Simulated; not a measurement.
**TiPt under changes of volume**

One of the cells (16.261 Å³/atom); the others are scaled copies at fixed shape and fractional positions:

```
CELL_PARAMETERS angstrom
3.19200 0.00000 0.00000
0.00000 3.19200 0.00000
0.00000 0.00000 3.19200
ATOMIC_POSITIONS crystal
Pt 0.00000 0.00000 0.00000
Ti 0.50000 0.50000 0.50000
```

- Program: an electronic-structure code
- Functional: PBE
- Potentials or basis: built-in PAW
- Cutoff: 420 eV (not typed: the program's choice for these potentials)
- k mesh: 8 × 8 × 8
- Occupations: fermi-dirac, width 0.05 eV
- Spin: no spin polarisation

```csv
volume (Å³/atom),energy over the lowest point (meV/atom),pressure (GPa)
15.286,24.02,10.4
15.611,7.59,5.8
15.936,0.00,1.7
16.261,0.31,-1.9
16.587,7.69,-5.2
16.912,?,?
17.237,40.66,-10.8
```

Problem. What does the run at 16.912 Å³/atom give?

Solution. Energy over the lowest point 21.37 meV/atom; pressure -8.2 GPa.

Worked out: A Birch-Murnaghan fit of order 3 (a polynomial in V^(-2/3)) to the other rows has its minimum at 16.08 Å³/atom with B0 = V·E''(V) = 183 GPa and B' = 4.6. It gives 21.36 meV/atom at 16.912 Å³/atom, against the run's 21.37, and -dE/dV = -8.2 GPa, against -8.2.

Energies are extrapolated to zero smearing.

Timing: 7 timed runs behind this (PBE single point; inputs of 2 atoms) needed 0.71 to 0.96 s of wall time each (median 0.75 s), on 2 threads of Arm Neoverse V2. Launch command: `dft run input.yaml --threads 2 --pin off --max-ram 5120MiB --backend cpu --events-out ev --progress --plain --runs-dir out`. The hosts were shared with other jobs. The program was a development build.
